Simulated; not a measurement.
Trends among crystals of one structure type (Fm-3m)

All 4 crystals share space group Fm-3m (No. 225) and the same kinds of sites, 2 atoms in the primitive cell. They are database entries and needn't be the stable phases. The set is a selection: crystals with a Fermi surface that the mesh didn't resolve were left out. Cells are relaxed by PAW under the functional.

Quantity: Fermi-surface sums. Level: PBEsol, all-electron LAPW, scalar-relativistic.

```csv
crystal,cell (conventional),fine k mesh,smearing (eV)
SnAs,a = 5.714 Å,16×16×16,0.10
TiC,a = 4.293 Å,24×24×24,0.10
NbC,a = 4.450 Å,20×20×20,0.08
TaC,a = 4.440 Å,20×20×20,0.10
```

Question: Rank them by Fermi speed, lowest first.
A. SnAs
B. NbC
C. TiC
D. TaC

Answer: C (0.52×10⁶ m/s), B (0.82×10⁶ m/s), D (0.96×10⁶ m/s), A (1.49×10⁶ m/s).

All values:

```json
{"crystal": "SnAs", "N(E_F) (states/eV/atom)": "0.30", "ħω_p (r.m.s. of x, y, z) (eV)": "8.9", "Fermi speed (10⁶ m/s)": "1.49"}
{"crystal": "TiC", "N(E_F) (states/eV/atom)": "0.15", "ħω_p (r.m.s. of x, y, z) (eV)": "3.6", "Fermi speed (10⁶ m/s)": "0.52"}
{"crystal": "NbC", "N(E_F) (states/eV/atom)": "0.36", "ħω_p (r.m.s. of x, y, z) (eV)": "7.6", "Fermi speed (10⁶ m/s)": "0.82"}
{"crystal": "TaC", "N(E_F) (states/eV/atom)": "0.31", "ħω_p (r.m.s. of x, y, z) (eV)": "8.3", "Fermi speed (10⁶ m/s)": "0.96"}
```

Known limits: these sums move with the mesh, by several per cent and more for small sheets; no spin-orbit coupling on heavy atoms (TaC).

Time and hardware: 4 timed runs behind this (PBEsol band structure; inputs of 2 atoms) needed 39 s to 2.5 min of wall time each, on one thread of various AMD EPYC, Arm Neoverse and Intel Xeon processors. Launch command: `dft run input.yaml --threads 1 --pin off --max-ram 3072MiB --backend cpu --events-out ev --progress --plain --runs-dir out`. The hosts were shared, and the program was a development build.
